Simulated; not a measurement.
**Levels at Γ against strain in AgI**

```yaml
crystal:
  lattice:
    - [4.58000, 0.00000, 0.00000]
    - [0.00000, 4.58000, 0.00000]
    - [0.00000, 0.00000, 6.00000]
  atoms:
    - { symbol: Ag, position: [0.00000, 0.00000, 0.00000] }
    - { symbol: Ag, position: [0.50000, 0.50000, 0.00000] }
    - { symbol: I, position: [0.50000, 0.00000, 0.30000] }
    - { symbol: I, position: [0.00000, 0.50000, 0.70000] }
```

Atom numbers follow the list: Ag1, Ag2, I3, I4.

The cell is COD entry 1509387, as deposited and not checked against the literature; nothing was relaxed.

Spin–orbit coupling is left out, though it moves levels of the heavy atoms by tenths of an eV or more.

The calculation used DFT, PBEsol, all-electron LAPW, scalar-relativistic.

The runs use a Γ-centred 5×5×4 k mesh, Fermi–Dirac smearing of 0.01 eV, basis error target 1 meV/atom, no spin polarisation.

The cell is scaled evenly. Fractional coordinates are held (clamped ions).

Only quantities that a quadratic follows smoothly over the whole series are listed; rougher ones are left out.

| ln(V/Vcell) | direct gap at Γ (eV) | smallest gap on mesh and path (eV) |
| --- | --- | --- |
| -0.0619 | 1.152 | 1.152 |
| -0.0408 | 1.160 | 1.160 |
| -0.0202 | 1.169 | 1.169 |
| -0.0101 | 1.173 | 1.173 |
| 0.0000 | 1.177 | 1.177 |
| 0.0100 | 1.182 | 1.182 |
| 0.0392 | 1.194 | 1.194 |
| 0.0583 | 1.203 | 1.203 |

Task: Fit the series and give the slopes at zero strain.

Result: Least-squares fits y = p0 + p1 x + p2 x² to the rows give direct gap at Γ (eV): p1 = 0.425, p2 = 0.24; smallest gap on mesh and path (eV): p1 = 0.425, p2 = 0.24. So dEg/dln V = 0.4 eV for the direct gap at Γ, the fundamental gap of this crystal. Semilocal gaps are too small, but their slopes carry over better.

Task: One run, at ln(V/Vcell) = 0.0198, is withheld. Predict its row.

Result: The fits give 1.186, 1.186; the run gave 1.186, 1.186.

Cost: 9 timed runs behind this (inputs of 4 atoms) took 47 to 93 s of wall time each (median 50 s), on one thread of Arm Neoverse V1. Launch command: `dft run input.yaml --threads 1 --pin off --max-ram 6144MiB --backend cpu --events-out ev --progress --plain --runs-dir out`. The hosts were shared, and the program was a development build.
